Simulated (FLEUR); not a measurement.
Runs of FLEUR MaX-R8.1 (later development tree) on SiC (Moissanite 3C). It takes space group F-43m (No. 216, cubic). The conventional cell has a = 4.358 Å, b = 4.358 Å, c = 4.358 Å, α = 90.00°, β = 90.00°, γ = 90.00°. Si (site symmetry -43m) is surrounded by 4 C at 1.89 Å. C (site symmetry -43m) is surrounded by 4 Si at 1.89 Å. 

| task | level | gmax | muffin-tin radii | max iterations | mixing factor | mixer | kmax | gap on the mesh (eV) | V0 of scaled cells (Å³/atom) | B0 (GPa) |
| --- | --- | --- | --- | --- | --- | --- | --- | --- | --- | --- |
| equation of state | LDA | 17.7 1/bohr | Si 1.72, C 1.49 bohr | - | - | - | 5.7 1/bohr | - | 10.13 | (a) |
| band structure | LDA | 17.2 1/bohr | Si 1.77, C 1.53 bohr | 60 | 0.05 | Anderson | 5.54 1/bohr | 1.32 | - | - |
| band structure | SCAN | 17.2 1/bohr | Si 1.77, C 1.53 bohr | 60 | 0.05 | Anderson | 5.54 1/bohr | 1.70 | - | - |
| equation of state | SCAN | 17.7 1/bohr | Si 1.72, C 1.49 bohr | - | - | - | 5.7 1/bohr | - | (b) | 226 |

Alike in all rows: potentials or basis all-electron, FLAPW; no spin polarisation; cell as given; k mesh 10 × 10 × 10; smearing fermi-dirac 0.05 eV.

Question: Fill in the values left out.

Answer: (a) 230; (b) 10.32.

Caveats: the meta-GGA is that of a development version, with a GGA for the radial functions and cores and without core tails (some runs).

Runs at the PBE level aren't shown here.

Wall times with 2 atoms in the input, where recorded: LDA band structure, 76 s; SCAN band structure, 1.7 min. They ran on one thread of Arm Neoverse V1. Launch command: `inpgen -f crystal.txt -profile fastHighL; fleur_MPI; fleur_MPI (bands)`. This isn't a like-for-like benchmark. The hosts were shared with other jobs, which can slow a run.
